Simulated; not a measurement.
# Relaxation of MoSe₂

Computed with an electronic-structure code, DFT PBE+D3(BJ), scalar-relativistic, plane waves, PAW. (420 eV cutoff, 9×9×2 k-mesh, Gaussian smearing of 0.02 eV, no spin polarisation)

What was changed: biaxial strain in the a-b plane, c and atoms relaxed: -1.5 %.

Input:

```yaml
crystal:
  lattice:
    - [3.2279231941, 0.0, 0.0]
    - [-1.613961597, 2.7954634875, 0.0]
    - [0.0, 0.0, 12.8525121184]
  atoms:
    - { symbol: Mo, position: [0.6666666667, 0.3333333333, 0.25] }
    - { symbol: Mo, position: [0.3333333333, 0.6666666667, 0.75] }
    - { symbol: Se, position: [0.3333333333, 0.6666666667, 0.3814291676] }
    - { symbol: Se, position: [0.6666666667, 0.3333333333, 0.8814291676] }
    - { symbol: Se, position: [0.3333333333, 0.6666666667, 0.1185708324] }
    - { symbol: Se, position: [0.6666666667, 0.3333333333, 0.6185708324] }
basis:
  ecutwfc: 420
kpoints:
  mp_grid: { grid: [9, 9, 2] }
hamiltonian:
  xc: pbe
  dispersion: d3bj
scf:
  occupations: { method: gaussian, width: 0.02 }
output:
  forces: true
  stress: true
  eigenvalues: true
relax:
  adjacent_minimum: "off"
  f_tol: 0.008
  max_steps: 40
  cell: { stress_tol: 0.015, fix: [a, b, gamma] }
```

F is the free energy. Steps run on the plane waves of an earlier cell, but the last one, and at times one on the way, on a freshly chosen basis, so a repeated geometry can differ a little in energy. The held parts of the cell keep their stress, so P needn't end at zero.

Steps:

| step | F − F(1) (eV) | largest force component (eV/Å) | V (Å³/atom) | P (GPa) |
| --- | --- | --- | --- | --- |
| 1 | 0.0000 | 0.059 | 19.329 | 2.51 |
| 2 | 0.0006 | 0.085 | 19.181 | 2.08 |
| 3 | -0.0007 | 0.000 | 19.270 | 2.33 |
| 4 | -0.0006 | 0.000 | 19.270 | 2.33 |

Relaxed structure:

```
CELL_PARAMETERS angstrom
3.22792 0.00000 0.00000
-1.61396 2.79546 0.00000
0.00000 0.00000 12.81301
ATOMIC_POSITIONS crystal
Mo 0.66667 0.33333 0.25000
Mo 0.33333 0.66667 0.75000
Se 0.33333 0.66667 0.38205
Se 0.66667 0.33333 0.88205
Se 0.33333 0.66667 0.11795
Se 0.66667 0.33333 0.61795
```

It takes space group P6_3/mmc (No. 194, hexagonal). Conventional cell: a = 3.228 Å, b = 3.228 Å, c = 12.813 Å, α = 90.00°, β = 90.00°, γ = 120.00°. Mo (site symmetry -6m2) has 6 Se at 2.52 Å as nearest neighbours. Around Se (site symmetry 3m) lie 3 Mo at 2.52 Å.

The run converged. The run took of the order of 30 core-seconds.